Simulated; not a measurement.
The system is AlGaAs2.

```xyz
4
Lattice="2.0057 1.1580 6.5459 -2.0057 1.1580 6.5459 0.0000 -2.3159 6.5459" Properties=species:S:1:pos:R:3 pbc="T T T"
As    0.0000    0.0000    7.3588
As    0.0000    0.0000   17.1860
Ga    0.0000    0.0000    9.8163
Al    0.0000    0.0000    0.0047
```

The cell comes from a database or a generator and needn't be the stable form of this composition.

Program: an electronic-structure code. Alike in all runs: task band structure; potentials or basis built-in PAW; cell as given; smearing fermi-dirac 0.05 eV.

Q: Order these runs on this cell by their band gap on the k mesh, lowest first.
A. level r2SCAN; spin off; k mesh 8 × 8 × 8; cutoff (eV) 500; points for each segment of the path 14
B. level PBEsol; spin SOC, no magnetisation; k mesh 8 × 8 × 8; cutoff (eV) 420; points for each segment of the path 14
C. level PBE0; spin off; k mesh 6 × 6 × 6; cutoff (eV) 420; points for each segment of the path 4
D. level HSE06; spin off; k mesh 6 × 6 × 6; cutoff (eV) 420; points for each segment of the path 4

A: B (0.71 eV), A (1.34 eV), D (1.73 eV), C (2.32 eV).

A k mesh can miss the band edges.

Not every run made on this cell is shown here.

Timing: 4 timed runs behind this (inputs of 4 atoms) took 23 s to 3.4 min of wall time each, on 2 threads of various AMD EPYC, Arm Neoverse and Intel Xeon processors, plus one NVIDIA H100 GPU for 2 of the runs. The hosts were shared, and the program was a development build.
